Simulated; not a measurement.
NbRu: the effect of functional

Crystal: NbRu.

```
Ru Nb
1.0
     3.22590    0.00000    0.00000
     0.00000    3.22590    0.00000
     0.00000    0.00000    3.22590
Ru Nb
1 1
Cartesian
  1.6129 1.6129 1.6129
  0.0000 0.0000 0.0000
```

The cell isn't the ideal one: volume scaled by 1.04.

Alike in all runs:

| Quantity | Value |
| --- | --- |
| Program | unnamed code |
| Task | single point |
| Potentials or basis | built-in PAW |
| k mesh | 8 × 8 × 8 |
| Occupations | fermi-dirac, width 0.05 eV |
| Spin | no spin polarisation |

| functional | cutoff | pressure (GPa) |
| --- | --- | --- |
| LDA | 420 eV (not typed: the program's choice for these potentials) | ? |
| PBEsol | 420 eV (not typed: the program's choice for these potentials) | -17.1 |
| r2SCAN | 500 eV (not typed: the program's choice for these potentials) | -13.3 |

Question: What does the run with functional LDA give?

Answer: Pressure -21.4 GPa.

Caveats: the PAW data sets come from PBE, with cores solved anew for the run's functional, which leaves a small shift of forces and pressure.

Wall-clock times with 2 atoms in the input: PBEsol single point, 1.6 s; LDA single point, 1.6 s; r2SCAN single point, 4.1 s. They ran on 2 threads of Intel Xeon at 2.5 GHz (Skylake/Cascade Lake). Each time covers all that its run computed. The hosts were shared, and the program was a development build.
